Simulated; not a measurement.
Crystal: MnS.

```
Mn S
1.0
     1.83000    1.05655    2.97092
    -1.83000    1.05655    2.97092
     0.00000   -2.11310    2.97092
Mn S
1 1
Direct
  0.00000 0.00000 0.00000
  0.50000 0.50000 0.50000
```

The cell is a database's computed one.

Base run:

- Program: an electronic-structure code
- Functional: PBE
- Potentials or basis: built-in PAW
- Cutoff: 420 eV (not typed: the program's choice for these potentials)
- k mesh: 8 × 8 × 8
- Occupations: fermi-dirac, width 0.05 eV
- Spin: collinear spin, ferromagnetic start
- Starting moments: [8.0, 0.0] μB
- Fixed moment: 8 μB

Its results: pressure 42.7 GPa; site moments Mn +4.88; S +1.50 μB.

Problem. The run is repeated on the same cell with these changes: fixed moment from 8 μB to 5 μB; moments at the start from [8.0, 0.0] to [5.0, 0.0]. What comes out?

Solution. Pressure 3.2 GPa; site moments Mn +4.34; S +0.23 μB.

Caveats: the total moment is fixed, so each spin has its own Fermi level; a cell with one magnetic atom can't hold antiferromagnetic order, which such compounds often take; the thresholds are loose for stress; the pressure on the cell as given is tens of GPa (some runs).

Of two timed runs behind this (PBE single point; inputs of 2 atoms), the shorter took 2.7 s of wall time and the longer 2.8 s, on 2 threads of Intel Xeon Platinum 8259CL (Skylake/Cascade Lake). The hosts were shared, and the program was a development build.
